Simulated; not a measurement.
**Sensitivity of the gradients in VPO5 to the input**

This input was run with an electronic-structure code:

```yaml
crystal:
  lattice:
    - [3.61652051, -3.46948437, 0.0]
    - [3.61652051, 3.46948437, 0.0]
    - [-3.2754863071, 0.0, 6.4479900762]
  atoms:
    - { symbol: V, position: [0.48187795, 0.94700636, 0.46494394] }
    - { symbol: V, position: [0.94700636, 0.48187795, 0.96494394] }
    - { symbol: P, position: [0.13100671, 0.87706672, 0.75358781] }
    - { symbol: P, position: [0.87706672, 0.13100671, 0.25358781] }
    - { symbol: O, position: [0.16113029, 0.16886564, 0.92237562] }
    - { symbol: O, position: [0.84407353, 0.83263044, 0.58187038] }
    - { symbol: O, position: [0.83263044, 0.84407353, 0.08187038] }
    - { symbol: O, position: [0.16886564, 0.16113029, 0.42237562] }
    - { symbol: O, position: [0.64974283, 0.16156744, 0.35546227] }
    - { symbol: O, position: [0.85604498, 0.37069008, 0.16534254] }
    - { symbol: O, position: [0.37069008, 0.85604498, 0.66534254] }
    - { symbol: O, position: [0.16156744, 0.64974283, 0.85546227] }
    - { symbol: O, position: [0.35547281, 0.67335222, 0.26441744] }
    - { symbol: O, position: [0.67335222, 0.35547281, 0.76441744] }
kpoints:
  mp_grid: { grid: [6, 6, 5] }
scf:
  occupations: { method: fermi_dirac, width: 0.02 }
hamiltonian:
  xc: pbe
  pseudopotentials: { kind: paw }
output:
  forces: true
  stress: true
  populations: true
  efg:
    quadrupole_moments_barn: { V: -0.052, O: -0.02558 }
    contact_densities: true
basis:
  ecutwfc: "300 eV"
```

```sh
dft run input.yaml --threads 1 --pin off --max-ram 2560MiB --backend cpu --events-out ev --progress --plain --runs-dir out
```

It converged. Of its output the block on the nuclei alone is shown, without the SCF iterations, energies, forces and stress (one atom of each set):

```
--- PAW observables at the nuclei: V_zz in 10²¹ V/m², potentials from the cell's mean, atoms counted from 1 ---
  atom   1  V  V_zz =    -1.981322   η = 0.8511   by run symmetry: allowed   C_q = +2.4912 MHz
            electrostatic potential = -2684.290242 V   contact ρ = 66016.511350 e/Å³
  atom   3  P  V_zz =    -1.262416   η = 0.8931   by run symmetry: allowed
            electrostatic potential = -1489.093886 V   contact ρ = 16006.757599 e/Å³
  atom   5  O  V_zz =    +8.798883   η = 0.0602   by run symmetry: allowed   C_q = -5.4423 MHz
            electrostatic potential = -619.417742 V   contact ρ = 2156.758881 e/Å³
  atom   6  O  V_zz =    +9.058244   η = 0.0198   by run symmetry: allowed   C_q = -5.6027 MHz
            electrostatic potential = -619.499084 V   contact ρ = 2156.231829 e/Å³
  atom   9  O  V_zz =    +9.349311   η = 0.2664   by run symmetry: allowed   C_q = -5.7828 MHz
            electrostatic potential = -619.621246 V   contact ρ = 2156.489126 e/Å³
  atom  10  O  V_zz =    +9.561860   η = 0.2085   by run symmetry: allowed   C_q = -5.9142 MHz
            electrostatic potential = -619.646169 V   contact ρ = 2156.248670 e/Å³
  atom  13  O  V_zz =    -1.041822   η = 0.7817   by run symmetry: allowed   C_q = +0.6444 MHz
            electrostatic potential = -619.103916 V   contact ρ = 2162.295224 e/Å³
```

(1) Can these gradients be trusted, and how do they compare with a run on standard settings?

Answers

(1) Not as converged values. Against the standard input the change is `kpoints.mp_grid.grid`: [5, 5, 4] → [6, 6, 5]; `basis.ecutwfc`: not typed → 300 eV. A site carries the number of its first atom; V_zz in 10²¹ V/m².

```csv
site,atom,V_zz standard,η standard,V_zz here,η here
V,1,-2.09,0.85,-1.98,0.85
P,3,-1.24,0.91,-1.26,0.89
O5,5,9.26,0.06,8.80,0.06
O6,6,9.52,0.02,9.06,0.02
O9,9,9.79,0.27,9.35,0.27
O10,10,10.01,0.21,9.56,0.21
O13,13,-1.21,0.73,-1.04,0.78
```

The largest change of V_zz is on O6, from 9.52 to 9.06. In per cent, |V_zz| changes by -5 on V, +2 on P, -14 to -5 on O (all sites that start above 0.5). SCF iterations: 9 and 10. New warnings: cutoff below recommended. In the changed run the cutoff of 300 eV lies below the one recommended for these PAW files, so its values aren't converged ones.

On the reference run: At this cell the PBE pressure is 6 GPa, so with PBE the cell would grow if it were relaxed. The entry's cell may itself be off. The largest force is 0.7 eV/Å, so the atoms aren't at the calculated equilibrium and relaxing them would move these values.

Of two timed runs behind this (inputs of 14 atoms), the shorter needed 46 s of wall time and the longer 52 s, on one thread of Arm Neoverse V2. The hosts were shared, so the times are rough. The program was a development build.
